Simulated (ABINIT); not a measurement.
**TaSe2: single point with PBE**

TaSe2:

```
CELL_PARAMETERS angstrom
3.43000 0.00000 0.00000
-1.71500 2.97047 0.00000
0.00000 0.00000 12.71000
ATOMIC_POSITIONS crystal
Ta 0.00259 0.99409 0.74905
Ta 0.98634 0.00051 0.24681
Se 0.67172 0.32500 0.88594
Se 0.33489 0.66974 0.38481
Se 0.67024 0.34213 0.62109
Se 0.33356 0.66451 0.12107
```

The cell isn't the ideal one: atoms moved at random, drawn with an rms of 0.05 Å.

```yaml
Program: ABINIT 10.8.3 (patched build)
Task: single point
Functional: PBE
Potentials_or_basis: JTH PAW PBE v2.0
Cutoff: 517 eV
k_mesh: 9 × 9 × 2
Occupations: fermi-dirac, width 0.05 eV
Spin: no spin polarisation
```

```
Pressure                                              : 3.2 GPa
Largest force                                         : 1.682 eV/Å
Band gap on the k mesh                                : none (metal or under the smearing width)
Valence electrons inside the program's atomic spheres : Ta 10.51, 10.52; Se 3.98, 4.04, 4.05
```

Forces in eV/Å, atoms in the order of the input:
```
Ta  -0.065  0.277  1.083
Ta   0.674 -0.014  1.541
Se  -0.060  0.015 -0.534
Se  -0.278 -0.033 -0.615
Se   0.119 -0.293 -0.554
Se  -0.390  0.048 -0.921
```

Stress tensor (GPa, compression positive):
```
 3.22  0.44 -0.18
 0.44  3.66  0.42
-0.18  0.42  2.71
```

Levels at points of the mesh, in eV from the Fermi level:
```csv
k point,band 23,band 24,band 25,band 26,band 27,band 28
"(0.00, 0.00, 0.00)",-0.64,-0.30,0.37,1.29,2.85,3.01
"(0.00, 0.00, 0.50)",-0.76,-0.64,1.02,1.09,2.87,2.98
```

Run time: 6.8 min on 1 thread of Arm Neoverse V2, with other jobs on the host, peak memory 0.35 GiB.

The run has no spin-orbit coupling, so splittings on Ta are missing.
